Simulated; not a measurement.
## NMR crystallography of BeH2O2: given against relaxed positions

Start: a COD entry.

```
Be H O
1.0
     4.52600    0.00000    0.00000
     0.00000    4.63180    0.00000
     0.00000    0.00000    7.01920
Be H O
4 8 8
Cartesian
  0.1480 3.2682 4.4010
  2.1150 1.3636 0.8914
  2.4110 3.6795 2.6182
  4.3780 0.9523 6.1278
  1.2374 0.4396 3.9609
  1.0256 4.1922 0.4513
  3.5004 1.8763 3.0583
  3.2886 2.7555 6.5679
  1.5968 1.9931 5.4785
  0.6662 2.6387 1.9689
  3.8598 0.3228 1.5407
  2.9292 4.3090 5.0503
  0.8572 0.4924 0.3187
  1.4058 4.1394 3.8283
  3.1202 1.8235 6.7005
  3.6688 2.8083 3.1909
  0.6889 1.9199 5.1142
  1.5741 2.7119 1.6046
  2.9519 0.3960 1.9050
  3.8371 4.2358 5.4146
```

Atoms are numbered from 1 in the order listed; like atoms form one site, named after its first atom.

All values are calculated (DFT, PBE, plane waves and PAW, scalar-relativistic, 420 eV cutoff, Γ-centred 5×5×3 k-points, Fermi–Dirac smearing 0.02 eV), not measured.

The largest force at the start is 1.1 eV/Å. Relaxing the ions at fixed cell moves them by 0.118 Å at most (atom 14, O) and 0.101 Å rms.

```csv
site,atom,moved (Å),first shell before,first shell after,V_zz before (10²¹ V/m²),η before
Be,1,0.075,4 O at 1.62–1.64 Å,4 O at 1.63–1.66 Å,-0.068,0.70
H5,5,0.108,1 O at 0.96 Å,1 O at 0.99 Å,4.42,0.05
H9,9,0.096,1 O at 0.98 Å,1 O at 0.99 Å,3.65,0.05
O13,13,0.118,"1 H at 0.96 Å, 2 Be at 1.63–1.64 Å; also 1 H at 1.96 Å","1 H at 0.99 Å, 2 Be at 1.65 Å; also 1 H at 1.82 Å",10.60,0.50
O17,17,0.100,"1 H at 0.98 Å, 2 Be at 1.62–1.63 Å; also 1 H at 1.96 Å","1 H at 0.99 Å, 2 Be at 1.63–1.66 Å; also 1 H at 1.82 Å",10.82,0.50
```

Question: What are V_zz and η after the relaxation?

Answer: 

```tsv
site	atom	V_zz after	η after	change of V_zz
Be	1	0.065	0.72	–
H5	5	3.37	0.05	-1.05
H9	9	3.32	0.05	-0.33
O13	13	9.93	0.53	-0.67
O17	17	9.81	0.50	-1.01
```

The largest change of V_zz along a kept axis is on H5, from 4.42 to 3.37. In per cent, |V_zz| changes by -24 to -9 on H, -9 to -6 on O (all sites that start above 0.5). On Be the largest principal value lies along another axis in the second run, so the two V_zz can't be compared directly. The bond to hydrogen gets longer (H–O from 0.96 to 0.99 Å), and the gradient at hydrogen falls steeply with it.

Before: At this cell the principal stresses reach 7 GPa in size with PBE, which can matter for small gradients.

Cost: of two timed runs behind this (inputs of 20 atoms), the shorter took 23 s of wall time and the longer 59 s, on one thread of Arm Neoverse V1. Launch command: `dft run input.yaml --threads 1 --pin off --max-ram 2560MiB --backend cpu --events-out ev --progress --plain --runs-dir out`. The hosts were shared, so the times are rough. The program was a development build.
